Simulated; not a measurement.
Runs of the program on CuO. It takes space group Cc (No. 9, monoclinic). The conventional cell has a = 4.689 Å, b = 3.427 Å, c = 5.132 Å, α = 90.00°, β = 99.65°, γ = 90.00°. Cu (site symmetry 1) has 4 O at 1.91 to 2.02 Å as nearest neighbours. Around O (site symmetry 1) lie 4 Cu at 1.91 to 2.02 Å.

| task | level | cutoff (eV) | points for each segment of the path | gap on the mesh (eV) | pressure (GPa) | largest force (eV/Å) |
| --- | --- | --- | --- | --- | --- | --- |
| band structure | r2SCAN | 500 | 14 | none | -1.2 | 0.71 |
| single point | r2SCAN0 | 500 | - | none | -4.3 | 0.65 |
| band structure | PBE | 420 | 14 | none | 5.8 | (a) |
| band structure | PBEsol | 420 | 14 | none | -2.6 | 0.73 |
| band structure | HSE06 | 420 | 4 | none | 0.0 | 0.68 |
| band structure | RPBE | 420 | 14 | none | 11.3 | 0.77 |
| band structure | revPBE | 420 | 14 | none | 9.8 | (b) |
| single point | PBE0 | 420 | - | none | -0.2 | 0.67 |

Alike in all rows: potentials or basis built-in PAW; no spin polarisation; cell as given; k mesh 6 × 6 × 3; smearing fermi-dirac 0.05 eV; the mesh is coarse, so values aren't converged.

**Question.** Fill in the values left out.

**Answer.** (a) 0.74; (b) 0.76.

Caveats: all runs use coarse meshes; the run has no spin polarisation; the PAW data sets come from PBE, with cores solved anew for the run's functional, which leaves a small shift of forces and pressure (some runs); semilocal functionals often make such compounds metallic where correlation or magnetic order opens a gap, which also shifts bond lengths (some runs); the thresholds are loose for stress (some runs).

A gap of «none» marks a metal or a gap under the smearing width.

Timing: 8 timed runs behind this (inputs of 4 atoms) took 7.5 s to 5 min of wall time each (median 14 s), on 2 threads of Arm Neoverse V1. Among them: PBE band structure, 7.5 s; PBEsol band structure, 8 s; revPBE band structure, 11 s; r2SCAN band structure, 16 s; r2SCAN0 single point, 1.8 min; HSE06 band structure, 5 min. The times give a sense of scale, and aren't a controlled comparison. The hosts were shared, so the times are rough. The program was a development build.
